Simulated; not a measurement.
# LuAl2Ge2 (P-3m1): a single-point run

The task is a single-point run on LuAl2Ge2 (P-3m1). The structure is shown as the input types it.

Computed with an electronic-structure code (DFT PBE, spin-orbit coupling, plane waves, PAW, unless a step's input says otherwise).

1 further run of the same task is left out (it didn't finish).

## (1) The system as given

It takes space group P-3m1 (No. 164, trigonal). The conventional cell has a = 4.279 Å, b = 4.279 Å, c = 6.435 Å, α = 90.00°, β = 90.00°, γ = 120.00°. Lu (site symmetry -3m) is surrounded by 6 Ge at 2.95 Å and 6 Al at 3.34 Å. Al (site symmetry 3m) has 4 Ge at 2.55 to 2.57 Å as nearest neighbours. Around Ge (site symmetry 3m) lie 4 Al at 2.55 to 2.57 Å.

Structure file:

```
Lu Al Ge
1.0
     4.27932    0.00000    0.00000
    -2.13966    3.70600    0.00000
     0.00000    0.00000    6.43512
Lu Al Ge
1 2 2
Direct
  0.00000 0.00000 0.00000
  0.33333 0.66667 0.65068
  0.66667 0.33333 0.34932
  0.33333 0.66667 0.25126
  0.66667 0.33333 0.74874
```

## (2) Input and run

The input, input.yaml:

```yaml
crystal:
  lattice:
    - [4.279317446219, 0.0, 0.0]
    - [-2.139658723109, 3.705997619284, 0.0]
    - [0.0, 0.0, 6.4351152697]
  atoms:
    - { symbol: Lu, position: [0.0, 0.0, 0.0] }
    - { symbol: Al, position: [0.3333333333333, 0.6666666666667, 0.6506793148] }
    - { symbol: Al, position: [0.6666666666667, 0.3333333333333, 0.3493206852] }
    - { symbol: Ge, position: [0.3333333333333, 0.6666666666667, 0.2512605523] }
    - { symbol: Ge, position: [0.6666666666667, 0.3333333333333, 0.7487394477] }
basis:
  ecutwfc: 420
  ecutrho_ratio: 4
kpoints:
  mp_grid: { grid: [8, 8, 6] }
hamiltonian:
  xc: pbe
scf:
  occupations: { method: fixed }
  max_iter: 100
output:
  forces: true
  stress: true
magnetization:
  noncollinear: true
  spin_orbit: true
```

The run is started by

```console
> dft run input.yaml --threads 4 --pin off --max-ram 8192MiB --backend cpu --events-out ev --progress --plain --runs-dir out
```

**Question.** How will this run end, and is anything wrong with its input?

The program finished normally, with warnings (band overlap at count, metallic iterate, unresolved pair at count). Its log warns: «a fill by count may have filled part of one level: at k-index 1 the highest filled band, 10.502522 eV, and the lowest empty band, 10.502522 eV, stand 0.000e0 eV apart ...»

In the input, scf.occupations.method is fixed; scf.occupations.width is missing. The risk: fixed occupations where they can't hold. It still converged here, which does not make the setting sound.

To check: set scf.occupations.method to gaussian and scf.occupations.width to 0.05.

Time and hardware: of two timed runs behind this (inputs of 5 atoms), the shorter took 13 s of wall time and the longer 82 s, on 4 threads of Intel Xeon 6975P-C (Granite Rapids). The hosts were shared, and the program was a development build.
